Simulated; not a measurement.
Level of theory: DFT PBE, scalar-relativistic, plane waves, PAW. Settings: cutoff 420 eV, Γ-centred meshes spaced at most about 0.3 Å⁻¹, and about 0.25 Å⁻¹ or finer for metals (2π included), Gaussian smearing. No spin polarisation.

All energies are static (0 K, no zero-point motion).

Two relaxed structures of In4Te3:

A.

```
In Te
1.0
    -4.78834    4.78834    4.78834
     4.78834   -4.78834    4.78834
     4.78834    4.78834   -4.78834
In Te
8 6
Direct
  0.14327 0.14327 0.14327
  0.50000 0.00000 0.85673
  0.50000 0.00000 0.35673
  0.35673 0.50000 0.00000
  0.00000 0.35673 0.50000
  0.64327 0.64327 0.64327
  0.00000 0.85673 0.50000
  0.85673 0.50000 0.00000
  0.87500 0.12500 0.75000
  0.75000 0.87500 0.12500
  0.25000 0.62500 0.37500
  0.62500 0.37500 0.25000
  0.37500 0.25000 0.62500
  0.12500 0.75000 0.87500
```

B.

```
In Te
1.0
     2.21212    1.27717   13.08963
    -2.21212    1.27717   13.08963
     0.00000   -2.55433   13.08963
In Te
4 3
Direct
  0.28685 0.28685 0.28685
  0.71315 0.71315 0.71315
  0.14102 0.14102 0.14102
  0.85898 0.85898 0.85898
  0.00000 0.00000 0.00000
  0.43018 0.43018 0.43018
  0.56982 0.56982 0.56982
```

Problem. Which would you expect to be lower, and how large is the difference?

Solution. B is lower, by 51 meV/atom. A has space group I-43d (No. 220), 31.4 Å³/atom and no gap on its mesh; B has space group R-3m (No. 166), 31.7 Å³/atom and no gap. Counting Te atoms around In (those within 1.25 times the shortest such distance or 1.15 times the sum of covalent radii, 1.27 where that leaves under three; a slash parts the counts of unlike sites), A has In 6 and B has In 3/6. In A, In is surrounded by 3 Te at 3.20 Å, 3 Te at 3.44 Å and 3 In at 3.68 Å; Te is surrounded by 4 In at 3.20 Å and 4 In at 3.44 Å. In B, In on its first site is surrounded by 6 Te at 3.14–3.23 Å; around In on its second site lie 3 Te at 3.09 Å and 3 In at 3.25 Å; Te on a site of symmetry -3m has 6 In at 3.14 Å; 1 more site not described. Both come from invented guesses. The lowest form computed isn't among them: it has space group Pnnm (No. 58), 33.8 Å³/atom, is reached from a Materials Project cell and lies 22 meV/atom below the best shown.

Spin–orbit coupling, which can matter for Te, is left out. Cells relaxed within their symmetry can be saddle points. Some candidate types were left out of the draw beforehand, so a known form may be missing.
